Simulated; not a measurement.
Crystal: KBr.

```
Br K
1.0
     0.00000    3.30000    3.30000
     3.30000    0.00000    3.30000
     3.30000    3.30000    0.00000
Br K
1 1
Cartesian
  3.3000 3.3000 3.3000
  0.0000 0.0000 0.0000
```

```yaml
Program: an electronic-structure code
Task: relaxation of cell and atoms
Functional: RPBE
Dispersion: D3(BJ)
Potentials_or_basis: built-in PAW
Cutoff: "420 eV (not typed: the program's choice for these potentials)"
k_mesh: 7 × 7 × 7
Occupations: fermi-dirac, width 0.05 eV
Spin: no spin polarisation
```

At the start: volume 35.94 Å³/atom.

Question: How do energy, volume and symmetry change on relaxing?

Answer: It ends after 6 steps and the volume is 27.23 Å³/atom (-24.2 %); space group Fm-3m (No. 225, to 0.05 Å).

The path:
| step | energy change (eV) | largest force (eV/Å) | volume (Å³) |
| --- | --- | --- | --- |
| 1 | 0.0000 | 0.0000 | 71.87 |
| 2 | -0.2531 | 0.0000 | 62.04 |
| 3 | -0.3360 | 0.0000 | 52.99 |
| 4 | -0.3399 | 0.0000 | 54.86 |
| 5 | -0.3402 | 0.0000 | 54.47 |
| 6 | -0.3396 | 0.0000 | 54.47 |

Final structure:
```
Br K
1.0
     0.00000    3.00859    3.00859
     3.00859    0.00000    3.00859
     3.00859    3.00859    0.00000
Br K
1 1
Direct
  0.50000 0.50000 0.50000
  0.00000 0.00000 0.00000
```

Caveat: the volume moved by over 15 %; the plane-wave basis is chosen anew once the cell has moved, so the energies of steps on either side of that aren't comparable; the volume moved by -24 % from the deposited cell, more than functionals usually miss; the PAW data sets come from PBE, with cores solved anew for the run's functional, which leaves a small shift of forces and pressure.

Run time: the RPBE+D3(BJ) cell relaxation behind this (2 atoms in its input) took 3.5 s of wall time on 2 threads of Arm Neoverse V1, with a peak memory of 0.31 GiB. Command: `dft run input.yaml --threads 2 --pin off --max-ram 5632MiB --backend cpu --events-out ev --progress --plain --runs-dir out`. The host was shared with other jobs. The program was a development build.
